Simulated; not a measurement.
**Where the states of SrSi lie**

```cif
data_structure
_symmetry_space_group_name_H-M 'Cmcm'
_symmetry_Int_Tables_number 63
_cell_length_a 4.8300
_cell_length_b 11.3300
_cell_length_c 4.0400
_cell_angle_alpha 90.000
_cell_angle_beta 90.000
_cell_angle_gamma 90.000
_cell_volume 221.08
loop_
_atom_site_label
_atom_site_type_symbol
_atom_site_symmetry_multiplicity
_atom_site_Wyckoff_symbol
_atom_site_fract_x
_atom_site_fract_y
_atom_site_fract_z
_atom_site_occupancy
Sr1 Sr 4 c 0.00000 0.36000 0.25000 1
Si1 Si 4 c 0.00000 0.06600 0.25000 1
```

The runs use the primitive cell with vectors (2.415, -5.665, 0.000), (2.415, 5.665, 0.000), (0.000, 0.000, 4.040) Å, to which the k mesh refers.

The cell is COD entry 1538529, as deposited and not checked against the literature; nothing was relaxed.

Theory: DFT, PBE, all-electron LAPW, scalar-relativistic.

Numerical set-up: a Γ-centred 8×8×8 k mesh, Fermi–Dirac smearing of 0.05 eV, basis error target 1 meV/atom, no spin polarisation.

States per eV and cell, averaged over 0.6 eV, from -5.8 to 2.4 eV, with energies (bin centres) from the Fermi level; empty bins are left out. 

| E (eV) | total |
| --- | --- |
| -5.6 | 1.22 |
| -5.0 | 0.69 |
| -3.8 | 0.35 |
| -3.2 | 2.11 |
| -2.6 | 2.74 |
| -2.0 | 2.02 |
| -1.4 | 3.32 |
| -0.8 | 1.83 |
| -0.2 | 1.17 |
| 0.4 | 2.53 |
| 1.0 | 2.61 |
| 1.6 | 2.05 |
| 2.2 | 2.55 |

The run behind this (4 atoms in its input) took 1.9 min of wall time on one thread of Arm Neoverse V1. Command: `dft run input.yaml --threads 1 --pin off --max-ram 3072MiB --backend cpu --events-out ev --progress --plain --runs-dir out`. The host was shared, so the time is rough. The program was a development build.
